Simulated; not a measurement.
**Energy ranking of Ba structures**

All numbers below come from an electronic-structure code, DFT r2SCAN, scalar-relativistic, plane waves, PAW. Settings: cutoff 500 eV, Γ-centred meshes no coarser than 0.19 Å⁻¹ for metals and 0.3 Å⁻¹ for insulators (2π included), Gaussian smearing.

These are static lattice energies at zero pressure. Larger cells and other orderings weren't all tried, so the list isn't exhaustive. The k mesh leaves about 4 meV/atom of noise in metals. No run is spin-polarised.

| # | started from | space group | atoms | V (Å³/atom) | ΔE (meV/atom) | gap on mesh (eV) |
| --- | --- | --- | --- | --- | --- | --- |
| 1 | bcc type | Im-3m (No. 229) | 1 | 65.0 | 0 | 0.00 |
| 2 | hcp type | P6_3/mmc (No. 194) | 2 | 66.2 | 33 | 0.00 |
| 3 | database cell | Fm-3m (No. 225) | 1 | 67.0 | 34 | 0.00 |
| 4 | samarium (9R) type | R-3m (No. 166) | 3 | 66.7 | 35 | 0.00 |
| 5 | dhcp type | P6_3/mmc (No. 194) | 4 | 66.8 | 35 | 0.00 |
| 6 | beta-tungsten (A15) type | Pm-3n (No. 223) | 8 | 66.7 | 50 | 0.00 |
| 7 | omega type | P6/mmm (No. 191) | 3 | 66.4 | 58 | 0.00 |
| 8 | lonsdaleite type, changed | P6_3/mmc (No. 194) | 4 | 64.5 | 97 | 0.00 |
| 9 | alpha-gallium type, changed | Fmmm (No. 69) | 2 | 63.8 | 98 | 0.00 |
| 10 | beta-tin type | I4_1/amd (No. 141) | 2 | 59.9 | 130 | 0.00 |
| 11 | database cell | I4/mcm (No. 140) | 4 | 64.0 | 141 | 0.00 |
| 12 | database cell | P6/mmm (No. 191) | 1 | 61.9 | 141 | 0.00 |
| 13 | simple cubic type | Pm-3m (No. 221) | 1 | 60.0 | 239 | 0.00 |
| 14 | graphite type, changed | P6_3/mmc (No. 194) | 4 | 63.0 | 485 | 0.00 |
| 15 | alpha-boron type, changed | R-3m (No. 166) | 12 | 71.9 | 497 | 0.00 |
| 16 | diamond type | Fd-3m (No. 227) | 2 | 54.2 | 857 | 0.00 |

The lowest structure: Space group Im-3m (No. 229), cubic, a = 5.067 Å. Around Ba lie 8 Ba at 4.39 Å and 6 Ba at 5.07 Å.

```cif
data_structure
_symmetry_space_group_name_H-M 'Im-3m'
_symmetry_Int_Tables_number 229
_cell_length_a 5.0669
_cell_length_b 5.0669
_cell_length_c 5.0669
_cell_angle_alpha 90.000
_cell_angle_beta 90.000
_cell_angle_gamma 90.000
_cell_volume 130.09
loop_
_atom_site_label
_atom_site_type_symbol
_atom_site_symmetry_multiplicity
_atom_site_Wyckoff_symbol
_atom_site_fract_x
_atom_site_fract_y
_atom_site_fract_z
_atom_site_occupancy
Ba1 Ba 2 a 0.00000 0.00000 0.00000 1
```

The second: Space group P6_3/mmc (No. 194), hexagonal, a = 4.516 Å, c = 7.496 Å. Ba is coordinated by 12 Ba at 4.52–4.57 Å.

Q: Which structure would take over first under pressure, if all were incompressible?

A: Number 10, I4_1/amd (No. 141), has the least ΔE/ΔV: 130 meV/atom over 65.04 − 59.85 Å³/atom, about 4 GPa. This crude estimate ignores compression.

Time and hardware: 29 of the runs behind this (r2SCAN cell relaxation) took 6.8 s to 5 min of wall time each (median 59 s), on 1 to 4 threads of Intel Xeon 6975P-C (Granite Rapids), where recorded. Some hosts were shared with other jobs. The program was a development build.
